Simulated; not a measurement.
# Zr: a line through an energy map

Aim: follow the energy of Zr (Im-3m, No. 229; 1 atom in the cell) along one coordinate, volume per atom, with the other held at c/a of the conventional cell = 1.078.

Method: DFT PBE, scalar-relativistic, plane waves, PAW.

## 1. Starting point

Symmetry: Im-3m, No. 229, cubic system. The conventional cell has a = 3.575 Å, b = 3.575 Å, c = 3.575 Å, α = 90.00°, β = 90.00°, γ = 90.00°. Around Zr (site symmetry m-3m) lie 8 Zr at 3.10 Å.

As a file:

```cif
data_structure
_symmetry_space_group_name_H-M 'Im-3m'
_symmetry_Int_Tables_number 229
_cell_length_a 3.5746
_cell_length_b 3.5746
_cell_length_c 3.5746
_cell_angle_alpha 90.000
_cell_angle_beta 90.000
_cell_angle_gamma 90.000
_cell_volume 45.67
loop_
_atom_site_label
_atom_site_type_symbol
_atom_site_symmetry_multiplicity
_atom_site_Wyckoff_symbol
_atom_site_fract_x
_atom_site_fract_y
_atom_site_fract_z
_atom_site_occupancy
Zr1 Zr 2 a 0.00000 0.00000 0.00000 1
```

This cell was relaxed beforehand with the same method: volume 22.84 Å³/atom, gap on the mesh none (metal).

## 2. What is varied

The energy is mapped over volume and the cell's shape.

First coordinate, volume per atom: 7 values from 21.01 to 24.66 Å³. Second coordinate, c/a of the conventional cell: 9 values from 0.861 to 1.566.

Nothing else is relaxed (symmetry fixes all fractional coordinates). Energies count from the relaxed crystal. Points are written as (first, second).

## 3. Point (21.01 Å³, 1.078)

input.yaml reads:

```yaml
crystal:
  lattice:
    - [-1.6955196452, 1.6955196452, 1.8270919697]
    - [1.6955196452, -1.6955196452, 1.8270919697]
    - [1.6955196452, 1.6955196452, -1.8270919697]
  atoms:
    - { symbol: Zr, position: [0.0, 0.0, 0.0] }
basis:
  ecutwfc: 420
kpoints:
  mp_grid: { grid: [20, 20, 20] }
hamiltonian:
  xc: pbe
scf:
  occupations: { method: gaussian, width: 0.15 }
output:
  forces: true
  stress: true
  eigenvalues: true
```

Run with:

```sh
$ dft run input.yaml --threads 1 --pin off --max-ram 2048MiB --backend cpu --events-out ev --progress --plain --runs-dir out
```

The log of the run, cut to the lines that bear on the results:

```text
Warning: RAYON_NUM_THREADS=1 ignored (pool sized by the plan → 1); use --threads N
[...]
Pseudopotentials: kind: paw
Pseudopotential: Zr, paw, valence charge 12, recommended cutoff 420 eV (normal), Zr.paw
Functional definition: PBE
[...]
Crystal: 1 atoms, lattice volume = 21.010 Å³
Basis set: ecut = 420 eV, 399 PW (Γ), exchange–correlation on 48×48×48 points (8 copies of the dense FFT grid, shifted against one another)
Bands: 10, of which v1, the nominal top of the filled ones, is band 6 counted from 1 (5 counted from 0)
Symmetry: 16 space group operations
Space group: I4/mmm (ITA 139), of the structure as read, at distance tolerance 2.8e-5 Å
k-points: 641 of 8000
[...]
SCF iter   1: F=—  HF=-4183.717769 eV  |F-HF|=—  |Δ(HF+E_count)|=         —  Δρ=2.68e-3  dr2=7.54e-4  ethr=1.77e-3  ⟨swp⟩=5.0  Hψ=36194  notcnv=0
[...]
SCF iter   6: F=-4183.717632 eV  HF=-4183.717632 eV  |F-HF|=6.37e-12  |Δ(HF+E_count)|=  3.09e-10  Δρ=5.93e-7  dr2=2.23e-11  ethr=1.05e-11  ⟨swp⟩=1.7  Hψ=19456  notcnv=0
[...]
SCF converged after 6 iterations
Free energy (F): -4183.717632 eV
[...]
E sigma→0 (E₀):  -4183.708851 eV
Entropy (-TS):   -0.017562 eV (-17.562 meV/atom)
Fermi energy:    15.458340 eV
[...]
--- Forces (eV/Å), atoms counted from 1 ---
  atom   1  Zr     0.00000000     0.00000000    -0.00000000
[...]
--- Stress (GPa, compression-positive) ---
        8.490752      -0.000000      -0.000000
       -0.000000       8.490752      -0.000000
       -0.000000      -0.000000       8.448893
  P = ⅓ Tr σ = 8.4768 GPa (84.768 kbar)
--- Band table (eV; the first three rows and the last of 641) ---
  k-point 0: bands = ["-32.8461", "-10.1938", "-10.1930", "-10.1930", "9.9506", "16.4000", "16.4000", "17.1796", "18.7874", "19.8484"]
[...]
```

Run time: 6.4 s. Hardware: 1 thread of Arm Neoverse V2, shared host; peak memory 0.41 GiB.

Energy on the map's scale: 45 meV/atom.

## 4. Point (21.62 Å³, 1.078)

input.yaml reads:

```yaml
crystal:
  lattice:
    - [-1.711746082, 1.711746082, 1.844577578]
    - [1.711746082, -1.711746082, 1.844577578]
    - [1.711746082, 1.711746082, -1.844577578]
  atoms:
    - { symbol: Zr, position: [0.0, 0.0, 0.0] }
basis:
  ecutwfc: 420
kpoints:
  mp_grid: { grid: [20, 20, 20] }
hamiltonian:
  xc: pbe
scf:
  occupations: { method: gaussian, width: 0.15 }
output:
  forces: true
  stress: true
  eigenvalues: true
```

Run with:

```sh
$ dft run input.yaml --threads 1 --pin off --max-ram 2048MiB --backend cpu --events-out ev --progress --plain --runs-dir out
```

The log of the run, cut to the lines that bear on the results:

```text
Warning: RAYON_NUM_THREADS=1 ignored (pool sized by the plan → 1); use --threads N
[...]
[... 3 set-up lines as earlier in the session ...]
[...]
Crystal: 1 atoms, lattice volume = 21.619 Å³
Basis set: ecut = 420 eV, 399 PW (Γ), exchange–correlation on 48×48×48 points (8 copies of the dense FFT grid, shifted against one another)
Bands: 10, of which v1, the nominal top of the filled ones, is band 6 counted from 1 (5 counted from 0)
[... 2 set-up lines as earlier in the session ...]
k-points: 641 of 8000
[...]
SCF iter   1: F=—  HF=-4183.744125 eV  |F-HF|=—  |Δ(HF+E_count)|=         —  Δρ=2.55e-3  dr2=7.86e-4  ethr=1.77e-3  ⟨swp⟩=5.0  Hψ=36173  notcnv=0
[...]
SCF iter   6: F=-4183.743853 eV  HF=-4183.743853 eV  |F-HF|=8.19e-12  |Δ(HF+E_count)|=  1.22e-10  Δρ=5.36e-7  dr2=1.92e-11  ethr=9.21e-12  ⟨swp⟩=1.1  Hψ=19843  notcnv=0
[...]
SCF converged after 6 iterations
Free energy (F): -4183.743853 eV
[...]
E sigma→0 (E₀):  -4183.734365 eV
Entropy (-TS):   -0.018976 eV (-18.976 meV/atom)
Fermi energy:    14.963796 eV
[...]
--- Forces (eV/Å), atoms counted from 1 ---
  atom   1  Zr     0.00000000     0.00000000     0.00000000
[...]
--- Stress (GPa, compression-positive) ---
        5.322451       0.000000       0.000000
        0.000000       5.322451       0.000000
        0.000000      -0.000000       5.495047
  P = ⅓ Tr σ = 5.3800 GPa (53.800 kbar)
--- Band table (eV; the first three rows and the last of 641) ---
  k-point 0: bands = ["-33.3895", "-10.7916", "-10.7907", "-10.7907", "9.4862", "15.9005", "15.9005", "16.6543", "18.2201", "19.2399"]
[...]
```

Wall time 6.4 s (1 thread of Arm Neoverse V2, shared host); peak memory 0.41 GiB.

Energy on the map's scale: 19 meV/atom.

## 5. The run at (22.23 Å³, 1.078)

Edit input.yaml of step 4 so:

```diff
@@ -2,5 +2,5 @@
   lattice:
-    - [-1.711746082, 1.711746082, 1.844577578]
-    - [1.711746082, -1.711746082, 1.844577578]
-    - [1.711746082, 1.711746082, -1.844577578]
+    - [-1.7276705807, 1.7276705807, 1.8617378178]
+    - [1.7276705807, -1.7276705807, 1.8617378178]
+    - [1.7276705807, 1.7276705807, -1.8617378178]
   atoms:
```

Run with:

```sh
$ dft run input.yaml --threads 1 --pin off --max-ram 2048MiB --backend cpu --events-out ev --progress --plain --runs-dir out
```

The log of the run, cut to the lines that bear on the results:

```text
Warning: RAYON_NUM_THREADS=1 ignored (pool sized by the plan → 1); use --threads N
[...]
[... 3 set-up lines as earlier in the session ...]
[...]
Crystal: 1 atoms, lattice volume = 22.228 Å³
Basis set: ecut = 420 eV, 431 PW (Γ), exchange–correlation on 48×48×48 points (8 copies of the dense FFT grid, shifted against one another)
Bands: 10, of which v1, the nominal top of the filled ones, is band 6 counted from 1 (5 counted from 0)
[... 2 set-up lines as earlier in the session ...]
k-points: 641 of 8000
[...]
SCF iter   1: F=—  HF=-4183.759333 eV  |F-HF|=—  |Δ(HF+E_count)|=         —  Δρ=2.46e-3  dr2=8.48e-4  ethr=1.77e-3  ⟨swp⟩=5.0  Hψ=36137  notcnv=0
[...]
SCF iter   6: F=-4183.758956 eV  HF=-4183.758956 eV  |F-HF|=1.27e-11  |Δ(HF+E_count)|=  3.98e-10  Δρ=3.80e-7  dr2=1.15e-11  ethr=9.12e-12  ⟨swp⟩=1.1  Hψ=19463  notcnv=0
[...]
SCF converged after 6 iterations
Free energy (F): -4183.758956 eV
[...]
E sigma→0 (E₀):  -4183.748835 eV
Entropy (-TS):   -0.020241 eV (-20.241 meV/atom)
Fermi energy:    14.494516 eV
[...]
--- Forces (eV/Å), atoms counted from 1 ---
  atom   1  Zr     0.00000000    -0.00000000     0.00000000
[...]
--- Stress (GPa, compression-positive) ---
        2.502730      -0.000000       0.000000
       -0.000000       2.502730      -0.000000
        0.000000      -0.000000       2.849067
  P = ⅓ Tr σ = 2.6182 GPa (26.182 kbar)
--- Band table (eV; the first three rows and the last of 641) ---
  k-point 0: bands = ["-33.9109", "-11.3608", "-11.3599", "-11.3599", "9.0512", "15.4245", "15.4245", "16.1539", "17.6795", "18.6604"]
[...]
```

Wall time 6.5 s (1 thread of Arm Neoverse V2, shared host); peak memory 0.42 GiB.

Energy on the map's scale: 3.6 meV/atom.

## 6. Grid point (22.84 Å³, 1.078)

input.yaml reads:

```yaml
crystal:
  lattice:
    - [-1.7433060544, 1.7433060544, 1.8785866043]
    - [1.7433060544, -1.7433060544, 1.8785866043]
    - [1.7433060544, 1.7433060544, -1.8785866043]
  atoms:
    - { symbol: Zr, position: [0.0, 0.0, 0.0] }
basis:
  ecutwfc: 420
kpoints:
  mp_grid: { grid: [20, 20, 20] }
hamiltonian:
  xc: pbe
scf:
  occupations: { method: gaussian, width: 0.15 }
output:
  forces: true
  stress: true
  eigenvalues: true
```

Run with:

```sh
$ dft run input.yaml --threads 1 --pin off --max-ram 2048MiB --backend cpu --events-out ev --progress --plain --runs-dir out
```

The log of the run, cut to the lines that bear on the results:

```text
Warning: RAYON_NUM_THREADS=1 ignored (pool sized by the plan → 1); use --threads N
[...]
[... 3 set-up lines as earlier in the session ...]
[...]
Crystal: 1 atoms, lattice volume = 22.837 Å³
Basis set: ecut = 420 eV, 447 PW (Γ), exchange–correlation on 48×48×48 points (8 copies of the dense FFT grid, shifted against one another)
Bands: 10, of which v1, the nominal top of the filled ones, is band 6 counted from 1 (5 counted from 0)
[... 2 set-up lines as earlier in the session ...]
k-points: 641 of 8000
[...]
SCF iter   1: F=—  HF=-4183.764600 eV  |F-HF|=—  |Δ(HF+E_count)|=         —  Δρ=2.39e-3  dr2=9.23e-4  ethr=1.77e-3  ⟨swp⟩=5.0  Hψ=36133  notcnv=0
[...]
SCF iter   6: F=-4183.764126 eV  HF=-4183.764126 eV  |F-HF|=9.09e-13  |Δ(HF+E_count)|=  4.97e-10  Δρ=3.15e-7  dr2=1.14e-11  ethr=9.74e-12  ⟨swp⟩=1.1  Hψ=19370  notcnv=0
[...]
SCF converged after 6 iterations
Free energy (F): -4183.764126 eV
[...]
E sigma→0 (E₀):  -4183.753449 eV
Entropy (-TS):   -0.021353 eV (-21.353 meV/atom)
Fermi energy:    14.048753 eV
[...]
--- Forces (eV/Å), atoms counted from 1 ---
  atom   1  Zr    -0.00000000     0.00000000    -0.00000000
[...]
--- Stress (GPa, compression-positive) ---
       -0.019519       0.000000       0.000000
        0.000000      -0.019519       0.000000
        0.000000       0.000000       0.480955
  P = ⅓ Tr σ = 0.1473 GPa (1.473 kbar)
--- Band table (eV; the first three rows and the last of 641) ---
  k-point 0: bands = ["-34.4114", "-11.9035", "-11.9026", "-11.9026", "8.6430", "14.9706", "14.9706", "15.6768", "17.1637", "18.1078"]
[...]
```

It took 6.5 s on 1 thread of Arm Neoverse V2, shared host; peak memory 0.42 GiB.

Energy on the map's scale: −1.6 meV/atom.

## 7. Point (23.45 Å³, 1.078)

input.yaml reads:

```yaml
crystal:
  lattice:
    - [-1.7586674633, 1.7586674633, 1.8951400584]
    - [1.7586674633, -1.7586674633, 1.8951400584]
    - [1.7586674633, 1.7586674633, -1.8951400584]
  atoms:
    - { symbol: Zr, position: [0.0, 0.0, 0.0] }
basis:
  ecutwfc: 420
kpoints:
  mp_grid: { grid: [20, 20, 20] }
hamiltonian:
  xc: pbe
scf:
  occupations: { method: gaussian, width: 0.15 }
output:
  forces: true
  stress: true
  eigenvalues: true
```

Run with:

```sh
$ dft run input.yaml --threads 1 --pin off --max-ram 2048MiB --backend cpu --events-out ev --progress --plain --runs-dir out
```

The log of the run, cut to the lines that bear on the results:

```text
Warning: RAYON_NUM_THREADS=1 ignored (pool sized by the plan → 1); use --threads N
[...]
[... 3 set-up lines as earlier in the session ...]
[...]
Crystal: 1 atoms, lattice volume = 23.446 Å³
Basis set: ecut = 420 eV, 471 PW (Γ), exchange–correlation on 48×48×48 points (8 copies of the dense FFT grid, shifted against one another)
Bands: 10, of which v1, the nominal top of the filled ones, is band 6 counted from 1 (5 counted from 0)
[... 1 set-up line as earlier in the session ...]
Space group: I4/mmm (ITA 139), of the structure as read, at distance tolerance 2.9e-5 Å
k-points: 641 of 8000
[...]
SCF iter   1: F=—  HF=-4183.760963 eV  |F-HF|=—  |Δ(HF+E_count)|=         —  Δρ=2.33e-3  dr2=9.90e-4  ethr=1.77e-3  ⟨swp⟩=5.0  Hψ=36114  notcnv=0
[...]
SCF iter   6: F=-4183.760399 eV  HF=-4183.760399 eV  |F-HF|=2.91e-11  |Δ(HF+E_count)|=   1.43e-9  Δρ=2.16e-6  dr2=6.15e-10  ethr=2.97e-10  ⟨swp⟩=2.2  Hψ=21315  notcnv=0
[...]
SCF converged after 6 iterations
Free energy (F): -4183.760399 eV
[...]
E sigma→0 (E₀):  -4183.749218 eV
Entropy (-TS):   -0.022362 eV (-22.362 meV/atom)
Fermi energy:    13.624800 eV
[...]
--- Forces (eV/Å), atoms counted from 1 ---
  atom   1  Zr    -0.00000000     0.00000000    -0.00000000
[...]
--- Stress (GPa, compression-positive) ---
       -2.282322       0.000000       0.000000
        0.000000      -2.282322      -0.000000
        0.000000      -0.000000      -1.637869
  P = ⅓ Tr σ = -2.0675 GPa (-20.675 kbar)
--- Band table (eV; the first three rows and the last of 641) ---
  k-point 0: bands = ["-34.8921", "-12.4214", "-12.4206", "-12.4206", "8.2591", "14.5370", "14.5370", "15.2211", "16.6708", "17.5802"]
[...]
```

It took 6.8 s on 1 thread of Arm Neoverse V2, shared host; peak memory 0.42 GiB.

On the map this point reads 2.2 meV/atom.

## 8. Results

| volume per atom (Å³) | step | energy (meV/atom) | slope (meV/atom per Å³) | pressure (GPa) |
| --- | --- | --- | --- | --- |
| 21.01 | 3 | 45 | −53 | 8.5 |
| 21.62 | 4 | 19 | −34 | 5.4 |
| 22.23 | 5 | 3.6 | −16 | 2.6 |
| 22.84 | 6 | −1.6 | −1 | 0.1 |
| 23.45 | 7 | 2.2 | 13 | −2.1 |
| 24.05 | – | 14 | 25 | −4.1 |
| 24.66 | – | 33 | 36 | −5.8 |

Energies count from the relaxed crystal. Rows without a step come from runs not printed here or follow by symmetry. Slopes come from the forces and the stress, not from differences of energies.

Along the line the energy is lowest at 22.84 Å³, −1.6 meV/atom from the zero. Energies and slopes round the minimum, fitted together, put the minimum at 22.877 Å³, with a curvature of about 24 meV/atom per (Å³)². V·d²E/dV² there is about 87 GPa, a bulk modulus under this line's constraint. The well is lopsided: two grid steps out, the energy rises by 20 meV/atom towards smaller values and 15 meV/atom towards larger ones. The highest point, at 21.01 Å³, lies 46 meV/atom above the lowest. This is one cut through a surface in two coordinates; the map's lowest point lies off it.
